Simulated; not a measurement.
## TiPbO3: strain energy, fitted

TiPbO3, P4mm, a = 3.859 Å, c = 4.268 Å. The structure is a Materials Project entry; whether it is the stable form wasn't checked. The program: PBEsol, PAW, 420 eV, Γ-centred 8×8×6 mesh on 5 atoms, Gaussian smearing 0.02 eV; no spin polarisation. Series: biaxial strain in the a-b plane, c and atoms relaxed; x is the strain in per cent. y is the free energy over the unstrained cell, V0 = 12.711 Å³/atom.

```tsv
x (%)	y (meV/atom)
-3.0	?
-2.0	3.04
-1.0	0.72
0.0	0.00
1.0	0.89
2.0	4.29
3.0	10.81
```

Fit y = c2 x² + c3 x³ to the other rows, turn c2 into a modulus, and predict the missing energy.

Least squares on the rows shown. y = 0.9247 x² + 0.09002 x³. In eV per unit strain² c2 is 9.247; M is the biaxial modulus (E = M V0 ε²): 9.247 × 160.2 / (12.711) = 117 GPa. With a term in x⁴ added, the coefficient of x² becomes 0.8589, 7 % less, which shows how far this figure hangs on the form. At x = -3.0 the fit asked for gives 5.89 meV/atom. The run gave 7.54 meV/atom, so the fit is 1.65 meV/atom too low, 15 % of the span of the series, against an rms of 0.10 meV/atom on the fitted rows. The row lies outside the fitted range. With a term in x⁴ added, a fit to the same known rows predicts 6.69 meV/atom, which recovers part of the miss; the known rows don't hold the rest.

Spin–orbit coupling is left out, which can shift energies with elements as heavy as these.

Time and hardware: 10 of the runs behind this (inputs of 5 atoms) needed 10 s to 4.3 min of wall time each (median 26 s), on one thread of Arm Neoverse V2 or Intel Xeon at 2.7 GHz. Of these: PBEsol single point, 10 s; PBEsol cell relaxation (2 runs), 3 to 4.3 min each. Each time covers all that its run computed. The hosts were shared, and the program was a development build.
